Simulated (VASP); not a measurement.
Wanted: the native input for a VASP 6.6.1 run.

```yaml
Task: band structure
Functional: PBEsol
Potentials_or_basis: VASP PAW PBE potentials, release 64 (Ga_d, As)
Cutoff: 520 eV
k_mesh: 6 × 6 × 3
Occupations: gaussian, width 0.03 eV
Spin: no spin polarisation
Grid_for_exact_exchange_PRECFOCK: Fast
Further_INCAR_settings: ALGO = Normal; EDIFF = 1e-06; NBANDS = 26
```

The structure of GaAs lies in POSCAR:

```
GaAs                                    
1.0
    3.9903178739      0.0000000000      0.0000000000
   -1.9951589370      3.4557166546      0.0000000000
    0.0000000000      0.0000000000      6.5784331285
  Ga              As            
     2     2
Direct
     0.3333333300000021    0.6666666699999979    0.0000184697504579
     0.6666666699999979    0.3333333300000021    0.5000184697504579
     0.3333333300000021    0.6666666699999979    0.3739815302495444
     0.6666666699999979    0.3333333300000021    0.8739815302495444
```

Measurements of this composition are mostly on another form, of space group No. 216.

One way to write it, as run:

INCAR

```
SYSTEM = GaAs
  ALGO = Normal
  EDIFF = 1E-6
  ENCUT = 520
  GGA = PS
  ISIF = 2
  ISMEAR = 0
  KPAR = 4
  LASPH = .True.
  LCHARG = .False.
  LREAL = .False.
  LWAVE = .False.
  NBANDS = 26
  NELM = 80
  PREC = Accurate
  SIGMA = 0.03
```

KPOINTS

```
k-points
0
Gamma
  6 6 3
  0 0 0
```

KPOINTS_OPT

```
explicit points
6
Reciprocal
 0.0000000000  0.0000000000  0.0000000000 1
 0.0000000000  0.0000000000  0.5000000000 1
 0.3333333333  0.3333333333  0.5000000000 1
 0.3333333333  0.3333333333  0.0000000000 1
 0.5000000000  0.0000000000  0.5000000000 1
 0.5000000000  0.0000000000  0.0000000000 1
```

Potentials or basis: VASP PAW PBE potentials, release 64 (Ga_d, As).

Launch:

```sh
$ cat potpaw_PBE.64/Ga_d/POTCAR potpaw_PBE.64/As/POTCAR > POTCAR
$ mpirun -np 4 vasp_std > vasp.out
```

It gave:

The pressure is 0.0 GPa and the largest force is 0.004 eV/Å. The band gap on the k mesh is 0.43 eV, direct and the band gap along the path is 0.43 eV, direct.

Caveat: the PAW data sets were made with another functional, which shifts forces and pressure a little.

It took 16 s on 4 MPI ranks on Intel(R) Xeon(R) Platinum 8259CL CPU @ 2.50GHz (Skylake/Cascade Lake), with other jobs on the host, peak memory 0.23 GiB a rank.
